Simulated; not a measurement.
Ni on a Zr site in ZrO2

Method: DFT PBE, scalar-relativistic, plane waves, PAW. Run with 420 eV cutoff, 2×2×2 k-mesh, shifted by half a step, Gaussian smearing of 0.01 eV, collinear spin.

Host crystal, relaxed:

```
Zr O
1.0
     3.62100    0.00000    0.00000
     0.00000    3.62100    0.00000
     0.00000    0.00000    5.28244
Zr O
2 4
Direct
  0.00000 0.00000 0.00000
  0.50000 0.50000 0.50000
  0.00000 0.50000 0.30719
  0.00000 0.50000 0.80719
  0.50000 0.00000 0.69281
  0.50000 0.00000 0.19281
```

Supercell of 48 atoms, rows in host cell vectors: 0 -2 1; -2 0 -1; 2 0 -1. Atoms relax at the host's cell, keeping the symmetry that the supercell leaves at the site. The cell is small, so energies carry finite-size errors of tenths of an eV. The host's Kohn–Sham gap is 4.03 eV. Atoms are taken from and returned to the elements' standard states.

Defect: Ni on a Zr site set at (0.000, 0.000, 0.000) of the host cell. Before relaxation its nearest neighbours are 4 O at 2.08 Å, 4 O at 2.43 Å.

| charge | E_f at the valence band top (eV) | moment (μB) | largest move (Å) | atoms near the site |
| --- | --- | --- | --- | --- |
| 0 | 10.22 | 2.00 | 0.36 | 4 O at 1.82 Å, 4 O at 2.76 Å |

Cost: 5 of the runs behind this took 7.9 s to 11 min of wall time each (median 17 s), on 1 to 4 threads of AMD EPYC 7R43 (Zen 3) or Arm Neoverse V1 (where recorded). Of these: PBE single point, 7.9 s on 4 threads; PBE relaxation, 11 min on 4 threads. Each time covers all that its run computed. Some machines were shared with other jobs. The program was a development build.
